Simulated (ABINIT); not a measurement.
PtRh:

```
Pt Rh
1.0
     1.37026    0.79112    4.47624
    -1.37026    0.79112    4.47624
     0.00000   -1.58224    4.47624
Pt Rh
1 1
Cartesian
  0.0000 0.0000 0.0000
  0.0000 0.0000 6.7144
```

The cell comes from a database or a generator and needn't be the stable form of this composition.

| Property | Result |
| --- | --- |
| Program | ABINIT 10.8.3 (patched build) |
| Task | relaxation of cell and atoms |
| Functional | PBE |
| Potentials or basis | JTH PAW PBE v2.0 |
| Cutoff | 435 eV |
| k mesh | 8 × 8 × 8 |
| Occupations | fermi-dirac, width 0.05 eV |
| Spin | no spin polarisation |

At the start: pressure 6.3 GPa; volume 14.56 Å³/atom.

Q: How do energy, volume and symmetry change on relaxing?

A: Over 7 steps the energy falls by 6.7 meV/atom and the volume is 14.90 Å³/atom (+2.4 %); space group R-3m (No. 166, to 0.05 Å).

The path:
| step | energy change (eV) | largest force (eV/Å) | pressure (GPa) | volume (Å³) |
| --- | --- | --- | --- | --- |
| 1 | 0.0000 | 0.0000 | 6.27 | 29.11 |
| 2 | -0.0128 | 0.0000 | 1.13 | 29.68 |
| 3 | -0.0133 | 0.0000 | 0.04 | 29.80 |
| 4 | -0.0133 | 0.0000 | -0.01 | 29.81 |
| 5 | -0.0133 | 0.0000 | -0.04 | 29.81 |
| 6 | -0.0133 | 0.0000 | -0.01 | 29.81 |
| 7 | -0.0133 | 0.0000 | 0.00 | 29.81 |

Final structure:
```
Pt Rh
1.0
     1.38197    0.79788    4.50565
    -1.38197    0.79788    4.50565
     0.00000   -1.59576    4.50565
Pt Rh
1 1
Direct
  0.00000 0.00000 0.00000
  0.50000 0.50000 0.50000
```

Timing: the PBE cell relaxation behind this (2 atoms in its input) needed 9.4 min of wall time on one thread of Arm Neoverse V1. Launch command: `abinit run.abi > log 2>&1`. The host was shared with other jobs, which can slow a run.
